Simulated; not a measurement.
**All-electron card of AgI**

```yaml
crystal:
  lattice:
    - [4.58000, 0.00000, 0.00000]
    - [0.00000, 4.58000, 0.00000]
    - [0.00000, 0.00000, 6.00000]
  atoms:
    - { symbol: Ag, position: [0.00000, 0.00000, 0.00000] }
    - { symbol: Ag, position: [0.50000, 0.50000, 0.00000] }
    - { symbol: I, position: [0.50000, 0.00000, 0.30000] }
    - { symbol: I, position: [0.00000, 0.50000, 0.70000] }
```

Atom numbers follow the list: Ag1, Ag2, I3, I4.

The conventional cell has a = 4.580 Å, b = 4.580 Å, c = 6.000 Å, α = 90.00°, β = 90.00°, γ = 90.00°. Around Ag (atom 1) lie 4 I at 2.91 Å and 4 Ag at 3.24 Å. I (atom 3) is surrounded by 4 Ag at 2.91 Å.

The cell is COD entry 1509387, as deposited and not checked against the literature; nothing was relaxed.

Spin–orbit coupling is left out, though it moves levels of the heavy atoms by tenths of an eV or more.

Levels of theory: DFT, PBEsol, all-electron LAPW, scalar-relativistic; DFT, PBEsol, PAW with the program's default frozen-core files, scalar-relativistic.

For LAPW: a Γ-centred 5×5×4 k mesh, Fermi–Dirac smearing of 0.01 eV, basis error target 1 meV/atom, no spin polarisation. PAW takes a cutoff of 420 eV at this cell (files made with PBE, cores remade for this functional). The runs share mesh, smearing and spin set-up. Values come from LAPW unless marked.

```
Pressure at this cell                                                                                                  : -2.22 GPa
Band gap                                                                                                               : 1.18 eV, direct at Γ
Stress xx, yy, zz (compression positive)                                                                               : -2.43, -2.43, -1.79 GPa
Largest force                                                                                                          : 0.475 eV/Å on I4
Löwdin charges (with 0.28 e of the cell spilling out of the atomic basis, so their sizes and signs hang on that basis) : Ag1 0.44, I3 -0.30 e
Bader charges (from the PAW run)                                                                                       : Ag1 +0.25, I3 -0.25 e
Volume per atom                                                                                                        : 31.46 Å³
```

Cost: of two timed runs behind this (inputs of 4 atoms), the shorter took 45 s of wall time and the longer 93 s, on one thread of Arm Neoverse V1. Launch command: `dft run input.yaml --threads 1 --pin off --max-ram 6144MiB --backend cpu --events-out ev --progress --plain --runs-dir out`. The hosts were shared, and the program was a development build.
